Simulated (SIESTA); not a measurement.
# Li2Rh3 in SIESTA: convergence with vacuum

Li2Rh3, a slab with vacuum:

```
Rh Li
1.0
     2.65230    0.00000    0.00000
    -1.32615    2.29696    0.00000
     0.00000    0.00000   14.65320
Rh Li
3 2
Direct
  0.66667 0.33333 0.20473
  0.66667 0.33333 0.50000
  0.66667 0.33333 0.79527
  0.00000 0.00000 0.35237
  0.00000 0.00000 0.64763
```

| Item | Value |
| --- | --- |
| Program | SIESTA 5.4.2 |
| Task | single point |
| Functional | PBE |
| Potentials or basis | PseudoDojo 0.4 standard (PBE files) |
| Basis | DZP (energy shift 0.003 Ry; two zetas on semicore shells) |
| Grid cutoff | 800 Ry |
| Energy shift | 0.003 Ry |
| k mesh | 8 × 8 × 1 |
| Occupations | fermi-dirac, width 0.05 eV |
| Spin | no spin polarisation |

These are the settings of the first run; the series varies vacuum, with any setting tied to it.

Hardware: 1 thread of Arm Neoverse V2, on a shared host.

The values tried are 6, 8, 10, 12, 15, 20, loosest first. From which on does the energy stay within 1 meV/atom of the tightest run that finished?

From 8 on.

```
vacuum  energy less the tightest run, at zero smearing (meV/atom)  SCF cycles  CPU time (s)  peak memory (GiB)
     6                                                      -1.87          26           170               0.48
     8                                                      -0.01          26           170               0.49
    10                                                       0.00          22           150               0.49
    12                                                       0.00          22           150                0.5
    15                                                       0.01          22           160               0.52
    20                                                       0.00          21           150               0.52
```

The tightest run that finished is the yardstick and may itself not be fully converged.
